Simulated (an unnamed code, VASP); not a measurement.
**Two plane-wave programs on SiO2**

File INCAR:

```
  PREC = Accurate
  ENCUT = 520
  EDIFF = 1E-6
  ISMEAR = 0
  SIGMA = 0.02
  LREAL = False
  LASPH = True
  NELM = 60
  ALGO = Normal
  ISIF = 2
  LWAVE = False
  LCHARG = False
  NBANDS = 25
```

Contents of KPOINTS:

```
Automatic mesh
0
Gamma
  4 4 6
```

The input POSCAR:

```
SiO2
1.0
   -2.3885848797      2.4146137571      3.7697606263
    2.3704856368     -2.3478870885      3.7159729780
    2.4211115729      2.3804137817     -3.7274496093
Si O
2 4
Direct
   -0.0307515946     -0.0022305666     -0.0007496808
    0.7266070421      0.2897720004      0.5390523173
    0.9500067252      0.6383290985      0.8484468233
    0.3664321211      0.2330867362      0.3625046623
    0.7375185214      0.1218099156      0.1393711296
    0.8822663358      0.0196771364      0.6449320950
```

Input for the unnamed code:

```yaml
crystal:
  lattice:
    - [-2.3885848797, 2.4146137571, 3.7697606263]
    - [2.3704856368, -2.3478870885, 3.715972978]
    - [2.4211115729, 2.3804137817, -3.7274496093]
  atoms:
    - { symbol: Si, position: [-0.0307515946, -0.0022305666, -0.0007496808] }
    - { symbol: Si, position: [0.7266070421, 0.2897720004, 0.5390523173] }
    - { symbol: O, position: [0.9500067252, 0.6383290985, 0.8484468233] }
    - { symbol: O, position: [0.3664321211, 0.2330867362, 0.3625046623] }
    - { symbol: O, position: [0.7375185214, 0.1218099156, 0.1393711296] }
    - { symbol: O, position: [0.8822663358, 0.0196771364, 0.644932095] }
basis:
  ecutwfc: 420
kpoints:
  mp_grid: { grid: [4, 4, 6] }
hamiltonian:
  xc: lda
scf:
  occupations: { method: gaussian, width: 0.02 }
output:
  forces: true
  stress: true
  eigenvalues: true
```

Change from the starting cell: kmesh displaced: [4, 4, 6] Gamma-centred.

Alike in both runs: task single point; functional LDA; k mesh 4 × 4 × 6; occupations gaussian, width 0.02 eV; no spin polarisation.

|  | VASP | unnamed code |
| --- | --- | --- |
| version | VASP 6.6.1 | unnamed code |
| potentials or method | VASP PAW LDA potentials, release 64 (Si, O) | scalar-relativistic, plane waves, PAW |
| plane-wave cutoff (eV) | 520 | 420 |
| valence electrons in the cell | 32 | 32 |

|  | VASP | unnamed code | unnamed code less VASP |
| --- | --- | --- | --- |
| gap on the k mesh at the Fermi level (eV) | 5.43 | 5.42 | -0.001 |
| least direct gap on the mesh (eV) | 5.43 | 5.42 | -0.001 |
| pressure (GPa) | 5.6 | 5.1 | -0.48 |
| largest component of the traceless stress (GPa) | 12.35 | 12.37 | +0.016 |
| rms of the force components (eV/Å) | 2.841 | 2.826 | -0.0148 |

Atom by atom the forces differ by 0.037 eV/Å (rms over components).

Caveats: forces of over 1 eV/Å show positions far from the minimum, so gaps and moduli don't describe the material at rest.

Time and hardware:

|  | unnamed code | VASP |
| --- | --- | --- |
| wall time | 7.7 s | not given |
| run on | 1 thread | 1 core |
| processor | virtual AMD Turin (Zen 5) | Intel Xeon Platinum 8488C (Sapphire Rapids) |
| launch command | `dft run input.yaml --threads 1 --pin off --max-ram 2560MiB --backend cpu --events-out ev --progress --plain --runs-dir out` | `mpirun -np 1 vasp_std > vasp.out` |

Each time is that of a single run on a host shared with other jobs, which can slow it. A run may also have computed things that aren't shown. The unnamed code was a development build. These times show the scale of the cost.
